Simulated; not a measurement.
**TlF: field gradients at two levels of theory**

Cell: a COD entry, taken as it stands.

```
Tl F
1.0
     3.78283    0.00000    0.00000
     0.00000    3.78283    0.00000
     0.00000    0.00000    6.12312
Tl F
2 2
Direct
  0.50000 0.00000 0.25390
  0.00000 0.50000 0.74610
  0.50000 0.00000 0.85740
  0.00000 0.50000 0.14260
```

Sites (sets of like atoms) are named by element and the number of their first atom in this list.

First run. Method: Kohn–Sham DFT, PBE, plane waves and PAW, scalar-relativistic, 420 eV cutoff, Γ-centred 9×9×6 k-points, Fermi–Dirac smearing 0.01 eV.

```tsv
site	atom	V_zz (10²¹ V/m²)	η
Tl	1	-14.87	0.00
F	3	0.95	0.00
```

Second run. The same atoms and settings, except that the functional is r2SCAN and the cutoff is 500 eV.

Task: Given the first result, estimate the second.

Result: 

```tsv
site	atom	V_zz	η	change of V_zz
Tl	1	-15.49	0.00	-0.62
F	3	0.85	0.00	-0.10
```

The largest change of V_zz is on Tl, from -14.87 to -15.49. In per cent, |V_zz| changes by +4 on Tl, -11 on F (all sites that start above 0.5).

Spin–orbit coupling is left out, which by the program's warning shifts gradients at and beside Tl by some per cent, and by up to a factor of two.
For the first run: The values hang on the deposited positions: relaxing the atoms moves V_zz on Tl from -14.87 to -10.96, on F from 0.95 to 0.64.

Time and hardware: 3 timed runs behind this (inputs of 4 atoms) took 9.5 to 28 s of wall time each, on one thread of Arm Neoverse V2. Launch command: `dft run input.yaml --threads 1 --pin off --max-ram 3072MiB --backend cpu --events-out ev --progress --plain --runs-dir out`. The hosts were shared, and the program was a development build.
